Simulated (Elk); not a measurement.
# TiTe (P6_3/mmc) in Elk: further runs, part 2 of 2

Elk 11.2.3 (patched build). Earlier steps stand in the parts before.

## Step 3: Equation of state, LDA, 19.64 Å³/atom (volume scaled by 0.96)

elk.in

```
tasks
  0

xctype
  3

rgkmax
  10.0

gmaxvr
  20.0

lmaxapw
  10

lmaxo
  10

nrmtscf
  1.5

nxlo
  2

lorbcnd
  .true.

nempty
  8

epspot
  1e-06

epsengy
  1e-05

maxscl
  120

stype
  3

swidth
  0.001837466

tforce
  .true.

sppath
  './'

avec
  7.16220320473 0.00000000000 0.00000000000
  -3.58110160237 6.20264992232 0.00000000000
  0.00000000000 0.00000000000 11.93638394598

atoms
  2
  'Te.in'
  2
  0.6666666667 0.3333333333 0.7500000000   0.000 0.000 0.000
  0.3333333333 0.6666666667 0.2500000000   0.000 0.000 0.000
  'Ti.in'
  2
  0.0000000000 0.0000000000 0.5000000000   0.000 0.000 0.000
  0.0000000000 0.0000000000 0.0000000000   0.000 0.000 0.000

ngridk
  8 8 4
```

Te.in

```
 'Te'                                       : spsymb
 'tellurium'                                : spname
  -52.0000                                  : spzn
   232600.5708                              : spmass
  0.277350E-06    2.5200    40.9670    600    : rminsp, rmt, rmaxsp, nrmt
  17                                        : nstsp
   1   0   1   2.00000  T                   : nsp, lsp, ksp, occsp, spcore
   2   0   1   2.00000  T
   2   1   1   2.00000  T
   2   1   2   4.00000  T
   3   0   1   2.00000  T
   3   1   1   2.00000  T
   3   1   2   4.00000  T
   3   2   2   4.00000  T
   3   2   3   6.00000  T
   4   0   1   2.00000  T
   4   1   1   2.00000  T
   4   1   2   4.00000  T
   4   2   2   4.00000  F
   4   2   3   6.00000  F
   5   0   1   2.00000  F
   5   1   1   2.00000  F
   5   1   2   2.00000  F
   1                                        : apword
    0.1500   0  F                           : apwe0, apwdm, apwve
   0                                        : nlx
   5                                        : nlorb
   0   2                                    : lorbl, lorbord
    0.1500   0  F                           : lorbe0, lorbdm, lorbve
    0.1500   1  F
   1   2                                    : lorbl, lorbord
    0.1500   0  F                           : lorbe0, lorbdm, lorbve
    0.1500   1  F
   2   2                                    : lorbl, lorbord
    0.1500   0  F                           : lorbe0, lorbdm, lorbve
    0.1500   1  F
   2   2                                    : lorbl, lorbord
    0.1500   0  F                           : lorbe0, lorbdm, lorbve
   -1.5022   0  T
   0   2                                    : lorbl, lorbord
    0.1500   0  F                           : lorbe0, lorbdm, lorbve
   -0.5594   0  T
```

Ti.in

```
 'Ti'                                       : spsymb
 'titanium'                                 : spname
  -22.0000                                  : spzn
   87256.20317                              : spmass
  0.426401E-06    2.3200    49.1981    500    : rminsp, rmt, rmaxsp, nrmt
   9                                        : nstsp
   1   0   1   2.00000  T                   : nsp, lsp, ksp, occsp, spcore
   2   0   1   2.00000  T
   2   1   1   2.00000  T
   2   1   2   4.00000  T
   3   0   1   2.00000  F
   3   1   1   2.00000  F
   3   1   2   4.00000  F
   3   2   2   2.00000  F
   4   0   1   2.00000  F
   1                                        : apword
    0.1500   0  F                           : apwe0, apwdm, apwve
   0                                        : nlx
   5                                        : nlorb
   0   2                                    : lorbl, lorbord
    0.1500   0  F                           : lorbe0, lorbdm, lorbve
    0.1500   1  F
   1   2                                    : lorbl, lorbord
    0.1500   0  F                           : lorbe0, lorbdm, lorbve
    0.1500   1  F
   2   2                                    : lorbl, lorbord
    0.1500   0  F                           : lorbe0, lorbdm, lorbve
    0.1500   1  F
   0   2                                    : lorbl, lorbord
    0.1500   0  F                           : lorbe0, lorbdm, lorbve
   -2.2872   0  T
   1   2                                    : lorbl, lorbord
    0.1500   0  F                           : lorbe0, lorbdm, lorbve
   -1.4164   0  T
```

Potentials or basis: APW+lo converged.

On the command line:

```
OMP_NUM_THREADS=4 elk
```

Hardware: 4 threads of Intel Xeon Platinum 8488C (Sapphire Rapids), shared host.

It converged, with:

* Free energy: -415972.4521 eV
* Band gap on the k mesh: none (metal or under the smearing width)
* Density of states at the Fermi level: 4.06 states/eV per cell

Caveat: some core charge leaks from the spheres.

## Step 4: Equation of state, LDA, 20.05 Å³/atom (volume scaled by 0.98)

Changes to elk.in since step 3:

```diff
@@ -52,5 +52,5 @@
 avec
-  7.16220320473 0.00000000000 0.00000000000
-  -3.58110160237 6.20264992232 0.00000000000
-  0.00000000000 0.00000000000 11.93638394598
+  7.21159927066 0.00000000000 0.00000000000
+  -3.60579963533 6.24542817020 0.00000000000
+  0.00000000000 0.00000000000 12.01870643663
```

Te.in is that of step 3.

Ti.in is that of step 3.

On the command line:

```
OMP_NUM_THREADS=4 elk
```

Hardware: 4 threads of Intel Xeon Platinum 8488C (Sapphire Rapids), shared host.

It converged, with:

```yaml
Free_energy: -415972.4946 eV
Band_gap_on_the_k_mesh: none (metal or under the smearing width)
Density_of_states_at_the_Fermi_level: 4.23 states/eV per cell
```

Caveat: some core charge leaks from the spheres.

## Step 5: Equation of state, LDA, 20.46 Å³/atom

Changes to elk.in since step 4:

```diff
@@ -52,5 +52,5 @@
 avec
-  7.21159927066 0.00000000000 0.00000000000
-  -3.60579963533 6.24542817020 0.00000000000
-  0.00000000000 0.00000000000 12.01870643663
+  7.26032777081 0.00000000000 0.00000000000
+  -3.63016388541 6.28762828925 0.00000000000
+  0.00000000000 0.00000000000 12.09991637598
```

Te.in is that of step 4.

Ti.in is that of step 4.

On the command line:

```
OMP_NUM_THREADS=4 elk
```

Hardware: 4 threads of Intel Xeon Platinum 8488C (Sapphire Rapids), shared host.

The run converged. Its results:

* Free energy: -415972.5130 eV
* Band gap on the k mesh: none (metal or under the smearing width)
* Density of states at the Fermi level: 4.39 states/eV per cell

Caveat: some core charge leaks from the spheres.

## Step 6: Equation of state, LDA, 20.87 Å³/atom (volume scaled by 1.02)

Changes to elk.in since step 5:

```diff
@@ -52,5 +52,5 @@
 avec
-  7.26032777081 0.00000000000 0.00000000000
-  -3.63016388541 6.28762828925 0.00000000000
-  0.00000000000 0.00000000000 12.09991637598
+  7.30841081289 0.00000000000 0.00000000000
+  -3.65420540654 6.32926942524 0.00000000000
+  0.00000000000 0.00000000000 12.18005060781
```

Te.in is that of step 5.

Ti.in is that of step 5.

Potentials or basis: APW+lo converged.

On the command line:

```
OMP_NUM_THREADS=4 elk
```

It converged, with:

* Free energy: -415972.5097 eV
* Band gap on the k mesh: none (metal or under the smearing width)
* Density of states at the Fermi level: 4.54 states/eV per cell

Caveat: some core charge leaks from the spheres.

## Step 7: Equation of state, LDA, 21.28 Å³/atom (volume scaled by 1.04)

Changes to elk.in since step 6:

```diff
@@ -52,5 +52,5 @@
 avec
-  7.30841081289 0.00000000000 0.00000000000
-  -3.65420540654 6.32926942524 0.00000000000
-  0.00000000000 0.00000000000 12.18005060781
+  7.35586935586 0.00000000000 0.00000000000
+  -3.67793467783 6.37036972898 0.00000000000
+  0.00000000000 0.00000000000 12.25914406184
```

Te.in is that of step 6.

Ti.in is that of step 6.

On the command line:

```
OMP_NUM_THREADS=4 elk
```

Hardware: 4 threads of Intel Xeon Platinum 8488C (Sapphire Rapids), shared host.

It converged, with:

| Quantity | Value |
| --- | --- |
| Free energy | -415972.4872 eV |
| Band gap on the k mesh | none (metal or under the smearing width) |
| Density of states at the Fermi level | 4.69 states/eV per cell |

Caveat: some core charge leaks from the spheres.

## Step 8: Equation of state, LDA, 21.69 Å³/atom (volume scaled by 1.06)

Changes to elk.in since step 7:

```diff
@@ -52,5 +52,5 @@
 avec
-  7.35586935586 0.00000000000 0.00000000000
-  -3.67793467783 6.37036972898 0.00000000000
-  0.00000000000 0.00000000000 12.25914406184
+  7.40272329002 0.00000000000 0.00000000000
+  -3.70136164510 6.41094642627 0.00000000000
+  0.00000000000 0.00000000000 12.33722988724
```

Te.in is that of step 7.

Ti.in is that of step 7.

On the command line:

```
OMP_NUM_THREADS=4 elk
```

It converged, with:

```yaml
Free_energy: -415972.4473 eV
Band_gap_on_the_k_mesh: none (metal or under the smearing width)
Density_of_states_at_the_Fermi_level: 4.85 states/eV per cell
```

Caveat: some core charge leaks from the spheres.

## Step 9: Equation of state, LDA

Potentials or basis: APW+lo converged.

No new run: the results of the series are fitted here.

What came out:

```
Equilibrium volume                        : 20.60 Å³/atom
Bulk modulus at fixed shape and positions : 102 GPa
Pressure derivative of the bulk modulus   : 4.5
```

Energy against volume, from the lowest point:
```
volume (Å³/atom)  energy (meV/atom)
          19.235              32.53
          19.644              15.21
          20.054               4.60
          20.463               0.00
          20.872               0.80
          21.281               6.44
          21.691              16.42
```

Caveat: the cell was scaled at fixed shape and fractional positions, which overstates the stiffness of a crystal with free parameters, most of all of layers and chains. Spin-orbit coupling is left out, which matters for the levels of Te.
